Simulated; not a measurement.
# NbC (Niobocarbide) (Fm-3m): further runs, part 2 of 2

The steps go on from the part before.

## Step 5: Band structure, PBEsol

input.yaml reads:

```yaml
crystal:
  lattice:
    - [0.0, 2.23455, 2.23455]
    - [2.23455, 0.0, 2.23455]
    - [2.23455, 2.23455, 0.0]
  atoms:
    - { symbol: Nb, position: [0.0, 0.0, 0.0] }
    - { symbol: C, position: [0.5, 0.5, 0.5] }
kpoints:
  mp_grid: { grid: [10, 10, 10] }
  band_path:
    path:
      - [0.0, 0.0, 0.0]
      - [0.5, 0.0, 0.5]
      - [0.5, 0.25, 0.75]
      - [0.375, 0.375, 0.75]
      - [0.0, 0.0, 0.0]
      - [0.5, 0.5, 0.5]
      - [0.625, 0.25, 0.625]
      - [0.5, 0.25, 0.75]
    npoints: 12
scf:
  occupations: { method: fermi_dirac, width: 0.05 }
hamiltonian:
  xc: pbesol
  pseudopotentials:
    kind: all_electron
    lapw: { basis_error: 0.001 }
    dirac_shells: { Nb: ["3p", "3d"] }
output:
  forces: true
  stress: true
  eigenvalues: true
```

Potentials or basis: all-electron LAPW, inner shells corrected to Dirac's equation.

The run is started by

```console
$ dft run input.yaml --threads 1 --pin off --max-ram 3072MiB --backend cpu --events-out ev --progress --plain --runs-dir out
```

The log of the run:

```text
Warning: RAYON_NUM_THREADS=1 ignored (pool sized by the plan → 1); use --threads N
LAPW: plane waves up to 8.698 Å⁻¹, error target 1.0e-3 eV per atom; small_component_spin mean_spin; C in spheres of 0.981 Å, 6 of its electrons in bands, Dirac shells []; Nb in spheres of 1.253 Å, 31 of its electrons in bands, Dirac shells [2p, 3p, 3d] (how accurate: hamiltonian.pseudopotentials.lapw.basis_error, Limitations)
Engine: dft, aarch64-unknown-linux-gnu
Pseudopotentials: kind: all_electron
Pseudopotential: Nb, LAPW, valence charge 31, lapw/all_electron/scalar/gaussian/Nb, Koelling and Harmon's equation with Dirac's for 2p 3p 3d, gaussian nucleus
Pseudopotential: C, LAPW, valence charge 6, lapw/all_electron/scalar/gaussian/C, Koelling and Harmon's equation, gaussian nucleus
Functional definition: PBEsol
  exchange = pbesol_x
  correlation = pbesol_c
Crystal: 2 atoms, lattice volume = 22.315 Å³
Basis set: ecut = 288.2449726309631 eV, 259 PW (Γ), exchange–correlation at level 2
Bands: 23, of which v1, the nominal top of the filled ones, is band 19 counted from 1 (18 counted from 0)
Symmetry: 48 space group operations
Space group: Fm-3m (ITA 225), of the structure as read, at distance tolerance 2.8e-5 Å
k-points: 47 of 1000
Non-local potential: Nb, projectors of the file, none
Non-local potential: C, projectors of the file, none
Initial density: superposition of atomic densities (chi_scale 0.1, normalization cell, long waves kept (reshape's long-wave potential 0.00 eV rms))
Initial wavefunctions: plane waves of lowest kinetic energy (no species holds an atomic orbital)
Functional: x = pbesol(κ = 0.804, μ = 0.12345679012345678), c = pbesol(β = 0.046)
iter 1 solved again at ethr=2.40e-2 eV; its pass at ethr=1.00e-1 eV (dr2=8.88e0 eV) is discarded
SCF iter   1: F=—  HF=-104939.702364 eV  |F-HF|=—  |Δ(HF+E_count)|=         —  Δρ=1.74e-1  dr2=8.88e0  ethr=2.40e-2  ⟨swp⟩=2.0  Hψ=6868  notcnv=0
preconditioner: auto → Kerker (q_TF=auto, 2.968 Å⁻¹)  [metal: Δε(μ)=0.033 eV  Ē_g=20.132 eV  σ=0.050 eV  W_gap=0.16  n_scr=14 (ndim 8)  ℏωp=30.4 eV  f_vac=0.000  D(μ)=0.60/eV (n_scr^D=0)]
iter 2 solved again at ethr=4.79e-4 eV; its pass at ethr=2.40e-2 eV (dr2=1.77e-1 eV) is discarded
SCF iter   2: F=—  HF=-104936.172414 eV  |F-HF|=—  |Δ(HF+E_count)|=    3.53e0  Δρ=2.96e-2  dr2=1.78e-1  ethr=4.79e-4  ⟨swp⟩=2.0  Hψ=11958  notcnv=0
automatic band count: the SCF goes on with 27 bands, as 23 were too few: the levels above may hold too much charge
preconditioner: auto → none  [insulator: Δε(μ)=0.182 eV  Ē_g=13.947 eV  σ=0.050 eV  W_gap=0.69  n_scr=14 (ndim 8)  ℏωp=23.6 eV  f_vac=0.000  D(μ)=0.32/eV (n_scr^D=0)  ε∞_Penn≈3.9]
SCF iter   3: F=—  HF=-104936.127412 eV  |F-HF|=—  |Δ(HF+E_count)|=         —  Δρ=1.40e-2  dr2=2.76e-2  ethr=4.79e-4  ⟨swp⟩=2.0  Hψ=3557  notcnv=0
the basis was enlarged: its passes take 135.4 KiB over the memory plan, 1 of 1 planned eigensolver slots
SCF iter   4: F=—  HF=-104936.109407 eV  |F-HF|=—  |Δ(HF+E_count)|=   1.80e-2  Δρ=1.92e-3  dr2=9.21e-4  ethr=7.47e-5  ⟨swp⟩=2.0  Hψ=3805  notcnv=0
SCF iter   5: F=—  HF=-104936.109233 eV  |F-HF|=—  |Δ(HF+E_count)|=   1.75e-4  Δρ=4.22e-4  dr2=4.16e-5  ethr=2.49e-6  ⟨swp⟩=2.0  Hψ=3516  notcnv=0
SCF iter   6: F=—  HF=-104936.109220 eV  |F-HF|=—  |Δ(HF+E_count)|=   1.29e-5  Δρ=5.27e-5  dr2=7.51e-7  ethr=1.12e-7  ⟨swp⟩=2.0  Hψ=3516  notcnv=0
SCF iter   7: F=-104936.109219 eV  HF=-104936.109219 eV  |F-HF|=1.96e-8  |Δ(HF+E_count)|=   1.68e-7  Δρ=8.29e-6  dr2=1.00e-8  ethr=2.03e-9  ⟨swp⟩=2.0  Hψ=3516  notcnv=0
SCF 1 converged in 7 iterations: F = -104936.109219 eV  dr2 = 1.00e-8
NSCF: frozen V_eff on 85 k-points
SCF converged after 7 iterations
Free energy (F): -104936.109219 eV
Harris-Foulkes:  -104936.109219 eV  (|F-HF|=1.96e-8)
Internal energy: -104936.106352 eV  (E = F + TS)
E sigma→0 (E₀):  -104936.107786 eV
Entropy (-TS):   -0.002867 eV (-1.434 meV/atom)
Fermi energy:    20.428437 eV
--- Per-component energies (eV) ---
  E_band       = -4989.007889
  E_kinetic    = 108568.062982
  E_xc         = -3326.100644
  E_electrostatic = -210178.068690  (all electrons and nuclei)
  E_smearing   = -0.002867  (= −TS)
  E_closure    = 0.000000  (closes the sum)
  E_atoms      = -104914.304287  (free atoms, spherical and without spin; not in F)
  Σ components = -104936.109219   (vs F -104936.109219, Δ=0.00e0)
  Basis errors (estimates in eV, not in F): energy 3.8e-4 per atom: plane waves 3.4e-4 (1.9e-4 summed), levels above the bands 7.4e-144, relativity 2.9e-8, radial functions 4.4e-5, core shells 2.1e-13; eigenvalues (radial functions only) 3.9e-5; not estimated: angular momenta, meshes, grids; target (lapw.basis_error) 1.0e-3; muffin-tin radii C 0.981 Å, Nb 1.253 Å
--- Forces (eV/Å), atoms counted from 1 ---
  atom   1  Nb    -0.00000000     0.00000000     0.00000000
  atom   2  C      0.00000000    -0.00000000    -0.00000000
  max |Σ_I F_I| component: 2.17e-30 eV/Å
--- Stress (GPa, compression-positive) ---
       -4.159251       0.000000       0.000000
        0.000000      -4.159251      -0.000000
        0.000000      -0.000000      -4.159251
  P = ⅓ Tr σ = -4.1593 GPa (-41.593 kbar)
--- Band table (eV; the first three rows and the last of 47) ---
  k-point 0: bands = ["-414.9454", "-323.0796", "-323.0796", "-323.0796", "-243.9353", "-172.9623", "-172.9623", "-172.9623", "-172.9597", "-172.9597", "-35.1158", "-10.8617", "-10.8617", "-10.8617", "7.0875", "19.1624", "19.1624", "19.1624", "20.2969", "20.2969", "20.2969", "20.8416", "20.8416", "28.1356", "30.3653", "42.7369", "42.7369"]
  k-point 1: bands = ["-414.9454", "-323.0796", "-323.0796", "-323.0796", "-243.9353", "-172.9623", "-172.9623", "-172.9623", "-172.9597", "-172.9597", "-35.1055", "-10.9486", "-10.8698", "-10.8698", "7.3409", "18.2000", "18.5697", "18.5697", "19.6676", "19.6676", "20.7832", "22.5657", "22.5657", "28.5832", "30.9671", "40.9464", "41.6224"]
  k-point 2: bands = ["-414.9454", "-323.0796", "-323.0796", "-323.0796", "-243.9353", "-172.9623", "-172.9623", "-172.9623", "-172.9597", "-172.9597", "-35.0785", "-11.1704", "-10.8909", "-10.8909", "8.0439", "16.6248", "17.2362", "17.2362", "20.2624", "20.2624", "21.3386", "24.7342", "24.7342", "29.4314", "32.3355", "38.8587", "39.0173"]
  k-point 46: bands = ["-414.9454", "-323.0796", "-323.0796", "-323.0796", "-243.9353", "-172.9623", "-172.9623", "-172.9623", "-172.9597", "-172.9597", "-34.9707", "-11.4564", "-11.3150", "-11.1687", "9.1664", "16.0514", "16.1063", "16.2134", "21.2649", "22.7326", "23.7580", "25.2683", "26.2705", "32.8892", "33.4544", "34.2653", "37.6744"]
```

Run time: 15 s. Hardware: 1 thread of Arm Neoverse V1, shared host; peak memory 0.29 GiB.

Results:

```
Free energy             : -104936.1092 eV
Pressure                : -4.2 GPa
Band gap along the path : none (metal or under the smearing width)
```

Levels at the corners of the path, in eV from the Fermi level:
| point | band 14 | band 15 | band 16 | band 17 | band 18 | band 19 | band 20 | band 21 | band 22 | band 23 |
| --- | --- | --- | --- | --- | --- | --- | --- | --- | --- | --- |
| Γ | -31.29 | -13.34 | -1.27 | -1.27 | -1.27 | -0.13 | -0.13 | -0.13 | 0.41 | 0.41 |
| X | -31.58 | -11.99 | -4.15 | -3.78 | -1.22 | -1.22 | 2.06 | 3.32 | 3.32 | 6.60 |
| W | -31.60 | -11.17 | -4.57 | -4.33 | -4.33 | 1.61 | 1.61 | 3.33 | 5.27 | 5.51 |
| K | -31.51 | -11.26 | -5.11 | -4.15 | -3.42 | -0.25 | 2.57 | 3.51 | 5.67 | 5.98 |
| Γ | -31.29 | -13.34 | -1.27 | -1.27 | -1.27 | -0.13 | -0.13 | -0.13 | 0.41 | 0.41 |
| L | -31.37 | -9.63 | -7.52 | -5.06 | -5.06 | 2.22 | 2.22 | 3.65 | 5.79 | 9.04 |
| U | -31.51 | -11.26 | -5.11 | -4.15 | -3.42 | -0.25 | 2.57 | 3.51 | 5.67 | 5.98 |
| W | -31.60 | -11.17 | -4.57 | -4.33 | -4.33 | 1.61 | 1.61 | 3.33 | 5.27 | 5.51 |

## Step 6: Overview

```tsv
potentials or basis	cutoff (eV)	basis error allowed	pressure (GPa)
all-electron LAPW, scalar-relativistic	288	0.001 eV/atom	-4.2
all-electron LAPW, non-relativistic	289	0.001 eV/atom	-1.2
all-electron PAW datasets made for the crystal	320	-	-4.2
all-electron LAPW, inner shells corrected to Dirac's equation	288	0.001 eV/atom	-4.2
```

Alike in all rows: task band structure; level PBEsol; no spin polarisation; cell as given; k mesh 10 × 10 × 10; smearing fermi-dirac 0.05 eV.

Caveats: relativity is left out, which matters for the heavier elements (some runs).

Compare energies only between runs with the same functional and basis.
